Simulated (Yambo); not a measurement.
## AlP: optical spectrum with PBEsol

**The experiment to reproduce.**

From a printed reference work, data compilation, for a bulk crystal of AlP at 4.2 K: band gap 2.505 eV (indirect).

Crystal: AlP.

```xyz
2
Lattice="0.0000 2.7255 2.7255 2.7255 0.0000 2.7255 2.7255 2.7255 0.0000" Properties=species:S:1:pos:R:3 pbc="T T T"
P     4.0882    4.0882    4.0882
Al    0.0000    0.0000    0.0000
```

- Program: Yambo 5.3.0
- Task: optical spectrum
- Functional: PBEsol
- Potentials or basis: PseudoDojo 0.4.1 SR PBEsol standard
- Cutoff: 599 eV
- Density cutoff: 2395 eV
- k mesh: 6 × 6 × 6
- Occupations: fixed
- Spin: no spin polarisation
- k mesh of the self-consistent run: 8 × 8 × 8
- Direction of the field or of q to 0: x
- Broadening: 0.1 eV
- Kernel: Hartree (RPA with local fields)
- Top of the energy range: 20 eV
- Energy points: 200
- Correction of the levels: none
- Bands in the response: 29
- Cutoff of the response matrix: 3 Ry

```json
{
 "Band gap on the k mesh, mean-field level": "1.43 eV, indirect (least direct gap 3.21 eV)",
 "Electronic dielectric constant along the field": "8.74",
 "Electronic dielectric constant along the field, independent particles": "9.98"
}
```

Dielectric function (along the field direction of the input):
| energy (eV) | real part | imaginary part |
| --- | --- | --- |
| 0.30 | 8.78 | 0.16 |
| 1.31 | 9.44 | 0.21 |
| 2.31 | 11.64 | 0.44 |
| 3.32 | 20.30 | 4.77 |
| 4.42 | 19.29 | 28.34 |
| 5.43 | -2.51 | 8.08 |
| 6.43 | -0.92 | 6.00 |
| 7.54 | -3.85 | 7.22 |
| 8.54 | -3.73 | 2.94 |
| 9.55 | -2.07 | 1.10 |
| 10.65 | -1.72 | 1.01 |
| 11.66 | -1.47 | 0.64 |
| 12.66 | -0.28 | 1.01 |
| 13.77 | -0.41 | 0.74 |
| 14.77 | -0.22 | 0.29 |
| 15.78 | -0.10 | 0.24 |
| 16.88 | 0.16 | 0.26 |
| 17.89 | 0.18 | 0.25 |
| 18.89 | 0.15 | 0.27 |
| 20.00 | 0.31 | 0.14 |

Wall time 28 s on 1 thread of Arm Neoverse V2 (shared host).

Against the measured gap of AlP, 2.505 eV (indirect; 4.2 K; a printed reference work, data compilation), the calculated 1.43 eV is off by -1.08 eV. The value is that of PBEsol on a finite k mesh, which can miss the band edges, without temperature or zero-point motion. Semilocal functionals fall short of measured gaps as a rule.

Caveat: spectra need much finer meshes, so this one isn't converged; these spectra lack excitons.
